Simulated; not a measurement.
## NaF: what changed settings do

The reference input for the program (plane-wave DFT with PAW):

```yaml
crystal:
  lattice:
    - [0.0, 2.2858943317, 2.2858943317]
    - [2.2858943317, 0.0, 2.2858943317]
    - [2.2858943317, 2.2858943317, 0.0]
  atoms:
    - { symbol: Na, position: [0.0, 0.0, 0.0] }
    - { symbol: F, position: [0.5, 0.5, 0.5] }
basis:
  ecutwfc: 420
kpoints:
  mp_grid: { grid: [8, 8, 8] }
hamiltonian:
  xc: pbe
scf:
  occupations: { method: gaussian, width: 0.1 }
output:
  forces: true
  stress: true
  eigenvalues: true
```

Command:

```bash
dft run input.yaml --threads 1 --pin off --max-ram 1331MiB --backend cpu --events-out ev --progress --plain --runs-dir out
```

The run converges in 6 SCF iterations on 29 irreducible k-points: pressure 4.53 GPa, gap on the sampled k-points 6.54 eV.

These settings were drawn at random to show what each does; none of the numbers is a converged property of the crystal. Each trial's input is given as a difference from the reference's; energies are extrapolated to zero smearing where there is one, and pressure is positive in compression. Charged cells sit in a uniform background, and their pressures hang on that convention.

Question: Trial 1:

```diff
 crystal:
   atoms:
-    - { symbol: Na, position: [0.0, 0.0, 0.0] }
-    - { symbol: F, position: [0.5, 0.5, 0.5] }
+    - { symbol: Na, position: [0.872, 0.998, 0.765] }
+    - { symbol: F, position: [1.372, 1.498, 1.265] }
 basis:
-  ecutwfc: 420
+  ecutwfc: 500
 kpoints:
-  mp_grid: { grid: [8, 8, 8] }
+  mp_grid: { grid: [2, 2, 2], shift: [0.25, 0.25, 0.25] }
 hamiltonian:
-  xc: pbe
+  xc: r2scan
 scf:
-  occupations: { method: gaussian, width: 0.1 }
+  occupations: { method: mp }
+  max_iter: 68
 output:
+  efg: {}
```

How does this run end?

Answer: The program refuses the input:

```text
Error: YAML parse error: error: line 16 column 26: unknown occupation method `mp` (expected fermi_dirac | gaussian | methfessel_paxton | cold | fixed | tetrahedron | tetrahedron_uncorrected | explicit)
```

Next try, with these keys changed back:

```diff
 scf:
-  occupations: { method: mp }
+  occupations: { method: gaussian, width: 0.1 }
```

The run converges in 6 SCF iterations on 4 irreducible k-points: pressure 1.45 GPa, gap on the sampled k-points 7.92 eV. It warns that the mesh lowers the symmetry.

Question: Trial 2:

```diff
+total_charge: 0.1
 basis:
+  ecutrho_ratio: 2
 kpoints:
-  mp_grid: { grid: [8, 8, 8] }
+  mp_grid: { grid: [7, 3, 9] }
 scf:
+  n_extra_bands: 2
+  max_iter: 75
```

What does the program give?

Answer: The run converges in 6 SCF iterations on 95 irreducible k-points: pressure 8.98 GPa (with the neutralising background of the charged cell), no gap. It warns that the density cutoff lies under the recommended one; that the mesh lowers the symmetry.

Question: Trial 3:

```diff
 basis:
-  ecutwfc: 420
+  ecutwfc: "39 Ry"
 scf:
-  occupations: { method: gaussian, width: 0.1 }
+  occupations: { method: tetrahedron }
```

How does this run end?

Answer: The run converges in 6 SCF iterations on 29 irreducible k-points: energy 2.42 meV per atom below the reference, pressure 4.54 GPa, gap on the sampled k-points 6.54 eV. It warns that the printed bands weren't solved further after the SCF; that forces and stress under tetrahedra may miss the energy's slope.

Question: Trial 4:

```diff
 basis:
-  ecutwfc: 420
+  ecutwfc: 500
 kpoints:
-  mp_grid: { grid: [8, 8, 8] }
+  mp_grid: { grid: [1, 1, 7] }
 hamiltonian:
-  xc: pbe
+  xc: r2scan
```

How does this run end?

Answer: The run converges in 7 SCF iterations on 4 irreducible k-points: pressure 15.78 GPa, gap on the sampled k-points 6.85 eV. It warns that the mesh lowers the symmetry.

Question: Trial 5:

```diff
 basis:
+  ecutrho_ratio: 3
 kpoints:
-  mp_grid: { grid: [8, 8, 8] }
+  mp_grid: { grid: [4, 4, 4], shift: [0, 0, 0.5] }
```

What does the program give?

Answer: The run converges in 6 SCF iterations on 10 irreducible k-points: energy 0.07 meV per atom above the reference, pressure 4.52 GPa, gap on the sampled k-points 7.14 eV. It warns that the density cutoff lies under the recommended one; that the mesh lowers the symmetry.

Question: Trial 6 (origin moved):

```diff
 crystal:
   atoms:
-    - { symbol: Na, position: [0.0, 0.0, 0.0] }
-    - { symbol: F, position: [0.5, 0.5, 0.5] }
+    - { symbol: Na, position: [0.633, 0.509, 0.054] }
+    - { symbol: F, position: [1.133, 1.009, 0.554] }
 scf:
-  occupations: { method: gaussian, width: 0.1 }
+  occupations: { method: tetrahedron_uncorrected }
```

What happens?

Answer: The run converges in 6 SCF iterations on 29 irreducible k-points: the reference's energy to 0.01 meV per atom, pressure 4.53 GPa, gap on the sampled k-points 6.54 eV. It warns that the printed bands weren't solved further after the SCF.

Question: Trial 7:

```diff
 crystal:
+  symmetry: { detect: true }
 hamiltonian:
-  xc: pbe
+  xc: rpbe
 scf:
-  occupations: { method: gaussian, width: 0.1 }
+  occupations: { method: cold }
 output:
-  eigenvalues: true
+  eigenvalues: false
```

How does this run end?

Answer: The run converges in 6 SCF iterations on 29 irreducible k-points: pressure 8.42 GPa.

Question: Trial 8:

```diff
-basis:
-  ecutwfc: 420
+basis: {}
 kpoints:
-  mp_grid: { grid: [8, 8, 8] }
+  mp_grid: { grid: [4, 4, 4], shift: [0.5, 0.5, 0] }
 hamiltonian:
+  pseudopotentials: { kind: nc }
```

What does the program give?

Answer: The run converges in 8 SCF iterations on 11 irreducible k-points: at 1320 eV, the cutoff that these potentials take when none is typed, pressure 4.54 GPa, gap on the sampled k-points 7.34 eV. It warns that the mesh lowers the symmetry.

Question: Trial 9:

```diff
 basis:
-  ecutwfc: 420
+  ecutwfc: 210
 kpoints:
-  mp_grid: { grid: [8, 8, 8] }
+  mp_grid: { grid: [6, 6, 6] }
 hamiltonian:
-  xc: pbe
+  xc: pbesol
+  hubbard: { sites: [{ species: F, l: p, u_eff: 1.1 }] }
 scf:
+  convergence: { dr2_threshold: "1e-6 eV" }
```

How does this run end?

Answer: The run converges in 8 SCF iterations on 16 irreducible k-points: pressure -6.42 GPa (unreliable at so low a cutoff), gap on the sampled k-points 6.70 eV. It warns that the cutoff lies under the recommended one, 420 eV for these potentials; that the SCF threshold is loose for the forces; that the SCF threshold is loose for the stress. Under a U the state reached may not be the lowest.

Question: Trial 10 (one atom moved):

```diff
 crystal:
   atoms:
-    - { symbol: F, position: [0.5, 0.5, 0.5] }
+    - { symbol: F, position: [0.4890633615, 0.5109366385, 0.5109366385] }
```

What happens?

Answer: The run converges in 6 SCF iterations on 59 irreducible k-points: energy 1.78 meV per atom above the reference, pressure 4.62 GPa, largest force 0.143 eV/Å, gap on the sampled k-points 6.54 eV.

Question: Trial 11:

```diff
 basis:
-  ecutwfc: 420
+  ecutwfc: "16 Ha"
 kpoints:
-  mp_grid: { grid: [8, 8, 8] }
+  mp_grid: { grid: [4, 4, 4] }
 hamiltonian:
+  dispersion: d4
 scf:
+  algorithm: direct_min
+  max_iter: 100
```

How does this run end?

Answer: The run converges in 4 SCF iterations on 8 irreducible k-points: pressure 3.76 GPa, gap on the sampled k-points 6.54 eV.

Question: Trial 12:

```diff
 basis:
-  ecutwfc: 420
+  ecutwfc: 200
+  xc_grid: 4
 kpoints:
-  mp_grid: { grid: [8, 8, 8] }
+  mp_grid: { grid: [4, 4, 4] }
 hamiltonian:
-  xc: pbe
+  xc: lda
+  hubbard: { sites: [{ site: 4, l: d, u_eff: 3.0 }] }
 scf:
+  lower_state_search: "off"
+  max_iter: 61
```

What happens?

Answer: The program refuses the input:

```text
Error: invalid value for `hamiltonian.hubbard.sites[].site`: index 4 out of range (n_sites = 2)
```

Next try, with these keys changed back:

```diff
 hamiltonian:
-  hubbard: { sites: [{ site: 4, l: d, u_eff: 3.0 }] }
```

The run converges in 7 SCF iterations on 8 irreducible k-points: pressure -17.30 GPa (unreliable at so low a cutoff), gap on the sampled k-points 6.29 eV. It warns that the cutoff lies under the recommended one, 420 eV for these potentials.

Wall time of the runs with 2 atoms in the input, where recorded: LDA single point, 0.81 s; RPBE single point, 1.7 s; PBE single point (7 runs), 1.4 to 5 s each; PBE+D4 single point, 2 s; PBEsol+U single point, 2.3 s; r2SCAN single point (2 runs), 2.5 to 4.3 s each. They ran on one thread (processor not recorded). Each time covers all that its run computed. The program was a development build.
